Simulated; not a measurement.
Runs of the program on TlCl. It takes space group Pm-3m (No. 221, cubic). The conventional cell has a = 3.834 Å, b = 3.834 Å, c = 3.834 Å, α = 90.00°, β = 90.00°, γ = 90.00°. Tl (site symmetry m-3m) is surrounded by 8 Cl at 3.32 Å. Cl (site symmetry m-3m) is surrounded by 8 Tl at 3.32 Å.

```tsv
cell	gap on the mesh (eV)	pressure (GPa)
relaxed	(b)	0.0
relaxed to 20 GPa	1.34	20.0
relaxed to 30 GPa	0.93	30.0
relaxed to 10 GPa	(a)	10.0
relaxed to 5 GPa	2.19	5.0
```

Alike in all rows: task relaxation of cell and atoms; level PBEsol; potentials or basis all-electron LAPW, scalar-relativistic; no spin polarisation; k mesh 7 × 7 × 7; smearing fermi-dirac 0.05 eV; basis error allowed 0.001 eV/atom.

**Question.** Fill in the values left out.

**Answer.** (a) 1.86; (b) 2.35.

Caveats: spin-orbit coupling is left out, which as a rule narrows the gap of such compounds by several tenths of an eV; an odd mesh through Γ misses points on the zone boundary, where band edges often lie.

A k mesh can miss the band edges, and the runs leave out spin-orbit coupling on Tl.

Run times: 5 timed runs behind this (PBEsol cell relaxation; inputs of 2 atoms) took 26 to 38 s of wall time each (median 32 s), on one thread of Arm Neoverse N1. The hosts were shared with other jobs. The program was a development build.
